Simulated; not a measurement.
IrO₂, one structure, two calculations

Cell: a structure deposited in the COD, its atoms then relaxed with PBE in this cell.

```cif
data_IrO2
_symmetry_space_group_name_H-M 'P4_2/mnm'
_symmetry_Int_Tables_number 136
_cell_length_a 4.4990
_cell_length_b 4.4990
_cell_length_c 3.1460
_cell_angle_alpha 90.000
_cell_angle_beta 90.000
_cell_angle_gamma 90.000
loop_
_atom_site_label
_atom_site_type_symbol
_atom_site_symmetry_multiplicity
_atom_site_Wyckoff_symbol
_atom_site_fract_x
_atom_site_fract_y
_atom_site_fract_z
Ir Ir 2 a 0.0000 0.0000 0.0000
O O 4 f 0.3079 0.3079 0.0000
```

One atom of each set is listed.

First run. Method: Kohn–Sham DFT, PBE, plane waves and PAW, scalar-relativistic, collinear spin, 420 eV cutoff, Γ-centred 10×10×15 k-points, Fermi–Dirac smearing 0.05 eV. Start moments as typed (μB): 1 on each Ir, none on the rest.

```tsv
site	V_zz (10²¹ V/m²)	η
Ir	-12.90	0.54
O	-9.68	0.20
```

Second run. The same atoms and settings, except that the functional is LDA.

Q: What does the second run give?

A: 

```tsv
site	V_zz	η	change of V_zz
Ir	-12.19	0.53	+0.71
O	-9.55	0.19	+0.13
```

The largest change of V_zz is on Ir, from -12.90 to -12.19. In per cent, |V_zz| changes by -5 on Ir, -1 on O (all sites that start above 2).

With no gap above 0.1 eV, as in a metal, the gradients can converge slowly in k. Spin–orbit coupling is left out, which by the program's warning shifts gradients at and beside heavy atoms such as Ir by some per cent, and by up to a factor of two. Semilocal functionals can leave a metal where correlation in the d or f shell opens a gap in the real compound, and that would change the values at and beside Ir. The start moments die out, and the run ends without spin.
For the first run: At this cell the PBE pressure is 7 GPa, so with PBE the cell would grow if it were relaxed.
For the second run: At this cell the LDA pressure is -9 GPa, so with LDA the cell would shrink if it were relaxed.

Time and hardware: of two timed runs behind this (inputs of 6 atoms), the shorter took 27 s of wall time and the longer 55 s, on one thread of Intel Xeon 6975P-C (Granite Rapids). Launch command: `dft run input.yaml --threads 1 --pin off --max-ram 3072MiB --backend cpu --events-out ev --progress --plain --runs-dir out`. The hosts were shared, and the program was a development build.
